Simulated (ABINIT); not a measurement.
FeB2:

```
Fe B
1.0
     3.04500    0.00000    0.00000
    -1.52250    2.63705    0.00000
     0.00000    0.00000    3.03500
Fe B
1 2
Cartesian
  0.0000 0.0000 0.0000
  1.5225 0.8790 1.5175
  0.0000 1.7580 1.5175
```

- Program: ABINIT 10.8.3 (patched build)
- Task: relaxation of cell and atoms
- Functional: LDA
- Potentials or basis: JTH PAW LDA v2.0
- Cutoff: 707 eV
- k mesh: 8 × 8 × 7
- Occupations: fermi-dirac, width 0.05 eV
- Spin: collinear spin, ferromagnetic start
- Starting moments: [3.0, 0.0, 0.0] μB
- Hubbard terms: Fe d U = 5 eV, J = 0.9 eV

At the start: pressure -7.3 GPa; volume 8.12 Å³/atom.

Question: How do energy, volume and symmetry change on relaxing?

Answer: Over 7 steps the energy falls by 28.4 meV/atom and the volume is 7.97 Å³/atom (-1.9 %); space group P6/mmm (No. 191, to 0.05 Å); moment 3.50 μB per cell.

Step by step:
| step | energy change (eV) | largest force (eV/Å) | pressure (GPa) | volume (Å³) |
| --- | --- | --- | --- | --- |
| 1 | 0.0000 | 0.0000 | -7.33 | 24.37 |
| 2 | -0.0569 | 0.0000 | -1.27 | 23.82 |
| 3 | -0.0803 | 0.0000 | 2.70 | 23.56 |
| 4 | -0.0837 | 0.0000 | 1.71 | 23.70 |
| 5 | -0.0852 | 0.0000 | 0.09 | 23.90 |
| 6 | -0.0852 | 0.0000 | 0.00 | 23.91 |
| 7 | -0.0852 | 0.0000 | 0.00 | 23.91 |

Final structure:
```yaml
crystal:
  lattice:
    - [2.95985, 0.00000, 0.00000]
    - [-1.47993, 2.56331, 0.00000]
    - [0.00000, 0.00000, 3.15097]
  atoms:
    - { symbol: Fe, position: [0.00000, 0.00000, 0.00000] }
    - { symbol: B, position: [0.66667, 0.33333, 0.50000] }
    - { symbol: B, position: [0.33333, 0.66667, 0.50000] }
```

Caveat: a cell with one magnetic atom can't hold antiferromagnetic order, which such compounds often take; the U is typed as a test and isn't derived for this compound; the atomic spheres overlap.

The LDA+U cell relaxation behind this (3 atoms in its input) took 6.1 min of wall time on one thread of Arm Neoverse V2. The command was `abinit run.abi > log 2>&1`. The host was shared with other jobs, which can slow a run.
